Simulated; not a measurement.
An input for BaH2 with oxygen replacing H

```yaml
crystal:
  lattice:
    - [-6.84279802, 4.1782928, 7.89075743]
    - [6.84279802, -4.1782928, 7.89075743]
    - [6.84279802, 4.1782928, -7.89075743]
  atoms:
    - { symbol: Ba, position: [0.318556855, 0.57381665, 0.505259795] }
    - { symbol: Ba, position: [0.818556855, 0.07381665, 0.505259795] }
    - { symbol: Ba, position: [0.818556855, 0.57381665, 0.005259795] }
    - { symbol: Ba, position: [0.318556855, 0.07381665, 0.005259795] }
    - { symbol: Ba, position: [0.681443145, 0.42618335, 0.494740205] }
    - { symbol: Ba, position: [0.181443145, 0.92618335, 0.494740205] }
    - { symbol: Ba, position: [0.181443145, 0.42618335, 0.994740205] }
    - { symbol: Ba, position: [0.681443145, 0.92618335, 0.994740205] }
    - { symbol: Ba, position: [0.181443145, 0.18670294, 0.255259795] }
    - { symbol: Ba, position: [0.681443145, 0.68670294, 0.255259795] }
    - { symbol: Ba, position: [0.681443145, 0.18670294, 0.755259795] }
    - { symbol: Ba, position: [0.181443145, 0.68670294, 0.755259795] }
    - { symbol: Ba, position: [0.818556855, 0.81329706, 0.744740205] }
    - { symbol: Ba, position: [0.318556855, 0.31329706, 0.744740205] }
    - { symbol: Ba, position: [0.318556855, 0.81329706, 0.244740205] }
    - { symbol: Ba, position: [0.818556855, 0.31329706, 0.244740205] }
    - { symbol: H, position: [0.46541139, 0.604491935, 0.389080545] }
    - { symbol: H, position: [0.96541139, 0.104491935, 0.389080545] }
    - { symbol: H, position: [0.96541139, 0.604491935, 0.889080545] }
    - { symbol: H, position: [0.46541139, 0.104491935, 0.889080545] }
    - { symbol: H, position: [0.53458861, 0.395508065, 0.610919455] }
    - { symbol: H, position: [0.03458861, 0.895508065, 0.610919455] }
    - { symbol: H, position: [0.03458861, 0.395508065, 0.110919455] }
    - { symbol: H, position: [0.53458861, 0.895508065, 0.110919455] }
    - { symbol: H, position: [0.53458861, 0.423669155, 0.139080545] }
    - { symbol: H, position: [0.03458861, 0.923669155, 0.139080545] }
    - { symbol: H, position: [0.03458861, 0.423669155, 0.639080545] }
    - { symbol: H, position: [0.53458861, 0.923669155, 0.639080545] }
    - { symbol: H, position: [0.46541139, 0.576330845, 0.860919455] }
    - { symbol: H, position: [0.96541139, 0.076330845, 0.860919455] }
    - { symbol: H, position: [0.96541139, 0.576330845, 0.360919455] }
    - { symbol: H, position: [0.46541139, 0.076330845, 0.360919455] }
    - { symbol: O, position: [0.839215235, 0.64167326, 0.552458025] }
    - { symbol: H, position: [0.339215235, 0.14167326, 0.552458025] }
    - { symbol: H, position: [0.339215235, 0.64167326, 0.052458025] }
    - { symbol: H, position: [0.839215235, 0.14167326, 0.052458025] }
    - { symbol: H, position: [0.160784765, 0.35832674, 0.447541975] }
    - { symbol: H, position: [0.660784765, 0.85832674, 0.447541975] }
    - { symbol: H, position: [0.660784765, 0.35832674, 0.947541975] }
    - { symbol: H, position: [0.160784765, 0.85832674, 0.947541975] }
    - { symbol: H, position: [0.660784765, 0.71324279, 0.802458025] }
    - { symbol: H, position: [0.160784765, 0.21324279, 0.802458025] }
    - { symbol: H, position: [0.160784765, 0.71324279, 0.302458025] }
    - { symbol: H, position: [0.660784765, 0.21324279, 0.302458025] }
    - { symbol: H, position: [0.339215235, 0.28675721, 0.197541975] }
    - { symbol: H, position: [0.839215235, 0.78675721, 0.197541975] }
    - { symbol: H, position: [0.839215235, 0.28675721, 0.697541975] }
    - { symbol: H, position: [0.339215235, 0.78675721, 0.697541975] }
total_charge: -1
kpoints:
  mp_grid: { grid: [3, 3, 3] }
scf:
  occupations: { method: fermi_dirac, width: 0.01 }
  mixing: { algorithm: broyden, beta: 1.5, ndim: 1, preconditioner: none }
  max_iter: 60
hamiltonian:
  xc: pbe
  pseudopotentials: { kind: paw }
output:
  forces: true
  stress: true
  populations: true
  efg:
    quadrupole_moments_barn: { Ba: 0.236, H: 0.00285783, O: -0.02558 }
    contact_densities: true
```

```sh
dft run input.yaml --threads 1 --pin off --max-ram 3072MiB --backend cpu --events-out ev --progress --plain --runs-dir out
```

(1) What happens when this input is run?

Answers

(1) The program refused the input. The input holds mixing far too strong. The program says:

```
Error: invalid value for `scf.mixing.beta`: must be finite and in (0, 1]; got 1.5
```

Against a sound input the change was `scf.mixing`: not typed → {algorithm: broyden, beta: 1.5, ndim: 1, preconditioner: none}; `scf.max_iter`: not typed → 60.

With the sound settings the run converges and gives V_zz (10²¹ V/m²) Ba1 4.52 (η 0.98), Ba2 5.48 (η 0.92), Ba5 -11.47 (η 0.44), Ba6 4.64 (η 0.89), Ba7 5.15 (η 0.83), Ba8 4.95 (η 0.85), among others; a site carries the number of its first atom in the input. The defect repeats with the cell of 48 atoms, so it feels its images: sites between two images don't show the values beside a lone defect, and zeros or small values of η there can come from the images' arrangement. Ba and H carry a gradient in the pure host already, so the values there aren't the defect's effect alone. A uniform background compensates the cell's charge. Without spin–orbit coupling (the program notes it for Ba) the gradients can shift by some per cent, and by up to a factor of two, as the program warns. The neighbours have not yet relaxed around the defect (largest force 1.3 eV/Å), so a real crystal will differ.
